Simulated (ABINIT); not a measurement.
# LaP (Fm-3m) in ABINIT: notebook, part 2 of 2

ABINIT 10.8.3 (patched build). Earlier steps stand in the parts before.

## Step 5: Band structure, rPW86PBE

Contents of run.abi:

```
ndtset 2

pp_dirpath "./"
pseudos "La.GGA_PBE-JTH.xml, P.GGA_PBE-JTH.xml"

acell 3*1.0
rprim
     0.0000000000     5.6927999504     5.6927999504
     5.6927999504     0.0000000000     5.6927999504
     5.6927999504     5.6927999504     0.0000000000
ntypat 2
znucl 57 15
natom 2
typat 1 2
xred
     0.0000000000     0.0000000000     0.0000000000
     0.5000000000     0.5000000000     0.5000000000

ecut 25.0
pawecutdg 47.0

ixc -144130

occopt 3
tsmear 0.05 eV

nstep 100

iomode 3
prtwf 0
prteig 0
prtebands 0
enunit 1
prtden1 1

kptopt1 1
ngkpt1 8 8 8
nshiftk1 1
shiftk1 0.0 0.0 0.0
nband1 15
tolvrs1 1.0e-9

iscf2 -2
getden2 1
nband2 19
nbdbuf2 2
tolwfr2 1.0e-12
kptopt2 -9
ndivsm2 5
prteig2 1
kptbounds2
     0.0000000000     0.0000000000     0.0000000000
     0.5000000000     0.0000000000     0.5000000000
     0.5000000000     0.2500000000     0.7500000000
     0.3750000000     0.3750000000     0.7500000000
     0.0000000000     0.0000000000     0.0000000000
     0.5000000000     0.5000000000     0.5000000000
     0.6250000000     0.2500000000     0.6250000000
     0.5000000000     0.2500000000     0.7500000000
     0.5000000000     0.5000000000     0.5000000000
     0.3750000000     0.3750000000     0.7500000000
```

Potentials or basis: JTH PAW PBE v2.0.

Run with:

```
$ abinit run.abi > log 2>&1
```

run.abo:

```text
.Version 10.8.3 of ABINIT
 DATASET    1 : space group Fm -3 m (#225); Bravais cF (face-center cubic)
================================================================================
 Values of the parameters that define the memory need for DATASET  1.
     intxc =       0    ionmov =       0      iscf =      17    lmnmax =      32
     lnmax =       8     mgfft =      40  mpssoang =       4    mqgrid =    3001
     natom =       2  nloc_mem =       2    nspden =       1   nspinor =       1
    nsppol =       1      nsym =      48    n1xccc =       1    ntypat =       2
    occopt =       3   xclevel =       2
       mpw =        2219          nfft =       64000          nkpt =          29
 PAW method is used; the additional fine FFT grid is defined by:
   mgfftf=        50    nfftf =    125000
================================================================================
================================================================================

 DATASET    2 : space group Fm -3 m (#225); Bravais cF (face-center cubic)
================================================================================
 Values of the parameters that define the memory need for DATASET  2.
     intxc =       0    ionmov =       0      iscf =      -2    lmnmax =      32
     lnmax =       8     mgfft =      40  mpssoang =       4    mqgrid =    3001
     natom =       2  nloc_mem =       2    nspden =       1   nspinor =       1
    nsppol =       1      nsym =      48    n1xccc =       1    ntypat =       2
    occopt =       3   xclevel =       2
       mpw =        2222          nfft =       64000          nkpt =          87
 PAW method is used; the additional fine FFT grid is defined by:
   mgfftf=        50    nfftf =    125000
================================================================================
================================================================================

--------------------------------------------------------------------------------
------------- Echo of variables that govern the present computation ------------
--------------------------------------------------------------------------------
 -outvars: echo values of preprocessed input variables --------
            acell      1.0000000000E+00  1.0000000000E+00  1.0000000000E+00 Bohr
              amu      1.38905500E+02  3.09737620E+01
             ecut      2.50000000E+01 Hartree
           enunit           1
           getden1          0
           getden2          1
             iscf1         17
             iscf2         -2
                       outvar_i_n : Printing only first  50 k-points.
              ixc     -144130
           jdtset        1    2
                       outvar_i_n : Printing only first  50 k-points.
           kptopt1          1
           kptopt2         -9
         kptrlatt        8    0    0      0    8    0      0    0    8
          kptrlen1     6.44066792E+01
          kptrlen2     3.00000000E+01
            natom           2
            nband1         15
            nband2         19
           nbdbuf1          0
           nbdbuf2          2
           ndtset           2
           ndivsm1          0
           ndivsm2          5
            ngfft          40      40      40
          ngfftdg          50      50      50
             nkpt1         29
             nkpt2         87
            nstep         100
             nsym          48
           ntypat           2
           occopt           3
        pawecutdg      4.70000000E+01 Hartree
         pawxcdev           0
        prtebands           0
           prteig1          0
           prteig2          1
            prtwf           0
[... 952 lines left out ...]
  3.7838E-01
 Non-SCF case, kpt   87 (  0.37500  0.37500  0.75000), residuals and eigenvalues=
  5.32E-13  2.74E-13  3.08E-13  3.38E-13  3.67E-13  9.88E-13  2.05E-13  8.65E-13
  7.51E-13  5.29E-13  7.12E-13  5.50E-13  6.24E-13  8.54E-13  6.25E-13  6.90E-13
  8.66E-13  9.78E-11  5.68E-07
 -1.0011E+00 -4.1266E-01 -4.1101E-01 -4.0290E-01 -1.4587E-01  1.0811E-01
  1.3090E-01  1.3176E-01  2.1774E-01  2.7041E-01  2.7081E-01  2.7631E-01
  2.7769E-01  2.8093E-01  2.8384E-01  2.9892E-01  3.4896E-01  3.5677E-01
  3.7765E-01

--- !ResultsGS
iteration_state: {dtset: 2, }
comment   : Summary of ground state results
lattice_vectors:
- [  0.0000000,   5.6928000,   5.6928000, ]
- [  5.6928000,   0.0000000,   5.6928000, ]
- [  5.6928000,   5.6928000,   0.0000000, ]
lattice_lengths: [   8.05083,    8.05083,    8.05083, ]
lattice_angles: [ 60.000,  60.000,  60.000, ] # degrees, (23, 13, 12)
lattice_volume:   3.6898419E+02
convergence: {deltae:  0.000E+00, res2:  0.000E+00, residm:  9.998E-13, diffor:  0.000E+00, }
etotal    :  -3.88502300E+01
entropy   :   0.00000000E+00
fermie    :   1.67223935E-01
cartesian_stress_tensor: null
pressure_GPa: null
xred      :
- [  0.0000E+00,   0.0000E+00,   0.0000E+00, La]
- [  5.0000E-01,   5.0000E-01,   5.0000E-01,  P]
cartesian_forces: null
force_length_stats: {min: null, max: null, mean: null, }
...

 Integrated electronic density in atomic spheres:
 ------------------------------------------------
 Atom  Sphere_radius  Integrated_density
    1        2.51647          7.88872068
    2        1.60765          1.60016269

================================================================================

 ----iterations are completed or convergence reached----

 Mean square residual over all n,k,spin=   55.737E-14; max=  99.977E-14
 reduced coordinates (array xred) for    2 atoms
       0.000000000000      0.000000000000      0.000000000000
       0.500000000000      0.500000000000      0.500000000000

 cartesian coordinates (angstrom) at end:
    1      0.00000000000000     0.00000000000000     0.00000000000000
    2      3.01249999793769     3.01249999793769     3.01249999793769
 length scales=  1.000000000000  1.000000000000  1.000000000000 bohr
              =  0.529177210544  0.529177210544  0.529177210544 angstroms
 Eigenvalues (   eV  ) for nkpt=  87  k points:
 kpt#   1, nband= 19, wtk=  1.00000, kpt=  0.0000  0.0000  0.0000 (reduced coord)
 -27.30328  -10.81985  -10.81985  -10.81985   -4.69310    4.58184    4.58184    4.58184
   6.31553    6.31553    6.31553    7.16432    7.16432    7.17592    7.72222    7.72222
   7.72222    8.42549    8.42549
 kpt#   2, nband= 19, wtk=  1.00000, kpt=  0.0357  0.0000  0.0357 (reduced coord)
 -27.30248  -10.82963  -10.82233  -10.82233   -4.66990    4.43370    4.55924    4.55924
   6.26671    6.36602    6.36602    7.17019    7.20252    7.22558    7.72618    7.72666
   7.72666    8.43491    8.44697
 kpt#   3, nband= 19, wtk=  1.00000, kpt=  0.0714  0.0000  0.0714 (reduced coord)
 -27.30014  -10.85776  -10.82965  -10.82965   -4.60370    4.07561    4.50127    4.50127
   6.13875    6.50362    6.50362    7.18705    7.26601    7.33264    7.73828    7.74039
   7.74039    8.46528    8.47649
 kpt#   4, nband= 19, wtk=  1.00000, kpt=  0.1071  0.0000  0.1071 (reduced coord)
 -27.29637  -10.90095  -10.84143  -10.84143   -4.50419    3.64595    4.42853    4.42853
   5.96417    6.69570    6.69570    7.21320    7.34010    7.40611    7.75935    7.76470
   7.76470    8.52353    8.55219
 kpt#   5, nband= 19, wtk=  1.00000, kpt=  0.1429  0.0000  0.1429 (reduced coord)
[... 317 lines left out ...]
   6.56380    7.25939    7.32503    7.51574    7.56218    7.65181    7.70571    8.29629
   9.22072    9.32298   10.73717
 kpt#  85, nband= 19, wtk=  1.00000, kpt=  0.4028  0.4028  0.6944 (reduced coord)
 -27.24398  -11.29642  -11.12464  -10.93926   -3.80390    2.55497    3.34909    3.45050
   6.35486    7.29194    7.33718    7.51163    7.55983    7.64864    7.70800    8.22117
   9.29554    9.44381   10.48136
 kpt#  86, nband= 19, wtk=  1.00000, kpt=  0.3889  0.3889  0.7222 (reduced coord)
 -27.24242  -11.24969  -11.17060  -10.95238   -3.89467    2.75900    3.46783    3.52560
   6.13738    7.32598    7.35235    7.51333    7.55815    7.64623    7.71397    8.16868
   9.38851    9.59395   10.29623
 kpt#  87, nband= 19, wtk=  1.00000, kpt=  0.3750  0.3750  0.7500 (reduced coord)
 -27.24152  -11.22901  -11.18415  -10.96360   -3.96924    2.94184    3.56188    3.58525
   5.92502    7.35826    7.36922    7.51874    7.55622    7.64463    7.72360    8.13401
   9.49577    9.70824   10.27647

== END DATASET(S) ==============================================================
================================================================================

 -outvars: echo values of variables after computation  --------
            acell      1.0000000000E+00  1.0000000000E+00  1.0000000000E+00 Bohr
           etotal1    -3.8850229961E+01
            fcart1    -0.0000000000E+00 -0.0000000000E+00 -0.0000000000E+00
                      -0.0000000000E+00 -0.0000000000E+00 -0.0000000000E+00
            rprim      0.0000000000E+00  5.6927999504E+00  5.6927999504E+00
                       5.6927999504E+00  0.0000000000E+00  5.6927999504E+00
                       5.6927999504E+00  5.6927999504E+00  0.0000000000E+00
           strten1    -1.5042928813E-04 -1.5042928813E-04 -1.5042928813E-04
                       0.0000000000E+00  0.0000000000E+00  0.0000000000E+00
           xangst      0.0000000000E+00  0.0000000000E+00  0.0000000000E+00
                       3.0124999979E+00  3.0124999979E+00  3.0124999979E+00
             xred      0.0000000000E+00  0.0000000000E+00  0.0000000000E+00
                       5.0000000000E-01  5.0000000000E-01  5.0000000000E-01
 Calculation completed.
```

Results:

* Free energy: -1057.1686 eV
* Pressure: 4.4 GPa
* Band gap on the k mesh: none (metal or under the smearing width)
* Valence electrons inside the program's atomic spheres: La 7.89; P 1.60

Levels at the corners of the path, in eV from the Fermi level:
```csv
point,band 5,band 6,band 7,band 8,band 9,band 10,band 11,band 12
Γ,-9.24,0.03,0.03,0.03,1.77,1.77,1.77,2.61
X,-8.89,-0.89,-0.16,-0.16,-0.06,2.89,2.93,3.00
W,-8.49,-1.71,-0.98,-0.98,2.20,2.20,2.96,2.96
K,-8.52,-1.61,-0.99,-0.97,1.37,2.81,2.82,2.97
Γ,-9.24,0.03,0.03,0.03,1.77,1.77,1.77,2.61
L,-7.79,-3.04,-1.72,-1.72,2.50,2.75,2.75,3.03
U,-8.52,-1.61,-0.99,-0.97,1.37,2.81,2.82,2.97
W,-8.49,-1.71,-0.98,-0.98,2.20,2.20,2.96,2.96
L,-7.79,-3.04,-1.72,-1.72,2.50,2.75,2.75,3.03
K,-8.52,-1.61,-0.99,-0.97,1.37,2.81,2.82,2.97
```

Caveat: the PAW data sets were made with another functional, which shifts forces and pressure a little; spin-orbit coupling is left out, which moves the levels of the heavy elements.

## Step 6: Overview

| level | potentials or basis | gap on the mesh (eV) | pressure (GPa) |
| --- | --- | --- | --- |
| PBE | JTH PAW PBE v2.0 | none | 1.2 |
| LDA | JTH PAW LDA v2.0 | none | -3.1 |
| PBEsol | JTH PAW PBE v2.0 | none | -1.5 |
| rPW86PBE | JTH PAW PBE v2.0 | none | 4.4 |

Alike in all rows: task band structure; no spin polarisation; cell as given; k mesh 8 × 8 × 8; cutoff (eV) 680; smearing fermi-dirac 0.05 eV.

Caveats: spin-orbit coupling is left out, which moves the levels of the heavy elements; the PAW data sets were made with another functional, which shifts forces and pressure a little (some runs).

Total energies depend on the potentials used, so only differences within one code and one set of settings carry meaning.
